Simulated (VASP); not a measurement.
# HfO2 (Fm-3m) in VASP: further runs, part 3 of 3

VASP 6.6.1. The steps go on from the part before.

## Step 6: Single point, PBE

Input file INCAR:

```
ADDGRID  = False        
ALGO     = Normal         # electronic algorithm
EDIFF    = 1E-7           # SCF threshold, eV
ENCUT    = 400            # plane-wave cutoff, eV
GGA      = PE             # functional
ISIF     = 2              # what is computed and relaxed
ISMEAR   = 0              # smearing method
LASPH    = True           # aspherical terms in the spheres
LCHARG   = False          # write CHGCAR
LREAL    = False          # projectors in reciprocal space
LWAVE    = False          # write WAVECAR
NELM     = 100            # most SCF steps
PREC     = Accurate       # precision mode
SIGMA    = 0.05           # smearing width, eV
```

Input file KPOINTS:

```
k-points
0
Gamma
  5 5 5
```

Input file POSCAR:

```
HfO2
1.0
    0.0000000000      2.5575000000      2.5575000000
    2.5575000000      0.0000000000      2.5575000000
    2.5575000000      2.5575000000      0.0000000000
Hf O
1 2
Direct
    0.0043290000      0.0365390000     -0.0536760000
    0.7378460000      0.7681010000      0.7539370000
    0.2618940000      0.2143190000      0.2323620000
```

Potentials or basis: VASP PAW PBE potentials, release 64 (Hf_pv, O).

Launch:

```bash
$ cat potpaw_PBE.64/Hf_pv/POTCAR potpaw_PBE.64/O/POTCAR > POTCAR
$ mpirun -np 1 vasp_std > vasp.out
```

OUTCAR:

```text
EDIFF = 1E-7
   ENCUT = 400
   GGA = PE
   ISIF = 2
   ISMEAR = 0
   LASPH = True
   LREAL = False
   NELM = 100
   PREC = Accurate

 Found     63 irreducible k-points:

 Following reciprocal coordinates:
            Coordinates               Weight
  0.000000  0.000000  0.000000      1.000000
  0.200000  0.000000  0.000000      2.000000
  0.000000  0.200000  0.000000      2.000000
  0.000000  0.000000  0.200000      2.000000
  0.200000  0.200000  0.200000      2.000000
  0.400000  0.000000  0.000000      2.000000
   k-points           NKPTS =     63   k-points in BZ     NKDIM =     63   number of bands    NBANDS=     15
   number of dos      NEDOS =    301   number of ions     NIONS =      3
   total plane-waves  NPLWV =  13824
   dimension x,y,z NGX =    24 NGY =   24 NGZ =   24
   dimension x,y,z NGXF=    48 NGYF=   48 NGZF=   48
   ions per type =               1   2
   NGX,Y,Z   is equivalent  to a cutoff of  11.03, 11.03, 11.03 a.u.
   NGXF,Y,Z  is equivalent  to a cutoff of  22.06, 22.06, 22.06 a.u.
 SYSTEM =  unknown system
   PREC   = accura    normal or accurate (medium, high low for compatibility)
   ISTART =      0    job   : 0-new  1-cont  2-samecut
   ICHARG =      2    charge: 1-file 2-atom 10-const
   ISPIN  =      1    spin polarized calculation?
[... 72 lines left out ...]
     10       3.2187      2.00000
     11       3.5368      2.00000
     12       7.9500      0.00000
     13       8.3153      0.00000
     14       9.4848      0.00000
[... 77 lines left out ...]
      2     -25.7845      2.00000
      3     -25.7262      2.00000
      4     -13.3141      2.00000
      5     -12.4255      2.00000
      6      -0.3086      2.00000
      7       0.0304      2.00000
      8       1.0532      2.00000
      9       1.3356      2.00000
     10       1.9866      2.00000
     11       2.3545      2.00000
     12       8.5075      0.00000
     13       8.9454      0.00000
     14      10.5230      0.00000
     15      12.7164      0.00000

 [... further k-points ...]

------------------------ aborting loop because EDIFF is reached ----------------------------------------

  FORCE on cell =-STRESS in cart. coord.  units (eV):
  Direction    XX          YY          ZZ          XY          YZ          ZX
  --------------------------------------------------------------------------------------
  -------------------------------------------------------------------------------------
  Total       -1.2225189     -1.8728287     -1.7609087      0.4576393      0.6710804     -0.0863804
  in kB      -58.5449255    -89.6874595    -84.3277485     21.9157838     32.1372143     -4.1366512
  external PRESSURE =     -77.5200445 kB  Pullay stress =       0.0000000 kB

 VOLUME and BASIS-vectors are now :
 -----------------------------------------------------------------------------
  energy-cutoff  :      400.00
  volume of cell :       33.46
      direct lattice vectors                 reciprocal lattice vectors
     0.000000000  2.557500000  2.557500000    -0.195503421  0.195503421  0.195503421
     2.557500000  0.000000000  2.557500000     0.195503421 -0.195503421  0.195503421
     2.557500000  2.557500000  0.000000000     0.195503421  0.195503421 -0.195503421

 POSITION                                       TOTAL-FORCE (eV/Angst)
 -----------------------------------------------------------------------------------
      2.51367      2.43130      0.10452         0.160524      0.109729     -0.261897
      3.89261      3.81524      3.85146        -1.622856     -0.102814     -0.537046
      1.14239      1.26406      1.21791         1.462332     -0.006915      0.798943
 -----------------------------------------------------------------------------------
    total drift:                                0.000388      0.000304     -0.000287

  FREE ENERGIE OF THE ION-ELECTRON SYSTEM (eV)
  ---------------------------------------------------
  free  energy   TOTEN  =       -30.0661845314 eV

  energy  without entropy=      -30.0661845314  energy(sigma->0) =      -30.06618453
```

stdout:

```text
POSCAR found type information on POSCAR HfO
 POSCAR found :  2 types and       3 ions
 scaLAPACK will be used
 LDA part: xc-table for (Slater+PW92), standard interpolation
 POSCAR, INCAR and KPOINTS ok, starting setup
 FFT: planning ... GRIDC
 FFT: planning ... GRID_SOFT
 FFT: planning ... GRID
 WAVECAR not read
 entering main loop
```

Run time: 40 s. Hardware: 1 thread of AMD EPYC 7R43 (Zen 3), shared host; peak memory 0.11 GiB.

The run converged, but some of its settings lie outside the range that counts as converged, so its numbers aren't taken as properties of the crystal.

What came out:

* Free energy: -30.0662 eV
* Largest force: 1.712 eV/Å
* Band gap on the k mesh: 3.88 eV, indirect (least direct gap 3.94 eV)

Caveat: the k mesh is coarse (spacing up to 0.43 Å⁻¹), so the values aren't converged; the cutoff is under 1.25 times the usual one of these potentials, so pressure, stress and relaxed cells hold a basis-set (Pulay) error; spin-orbit coupling is left out, which moves the levels of the heavy elements; an odd mesh through Γ misses points on the zone boundary, where band edges often lie.

## Step 7: The reference run

An earlier run on the cell as given: functional PBE; potentials or basis VASP PAW PBE potentials, release 64 (Hf_pv, O); cutoff 520 eV; k mesh 9 × 9 × 9; occupations fermi-dirac, width 0.05 eV; no spin polarisation.

- Pressure: -6.0 GPa
- Band gap on the k mesh: 3.84 eV, indirect (least direct gap 3.95 eV)
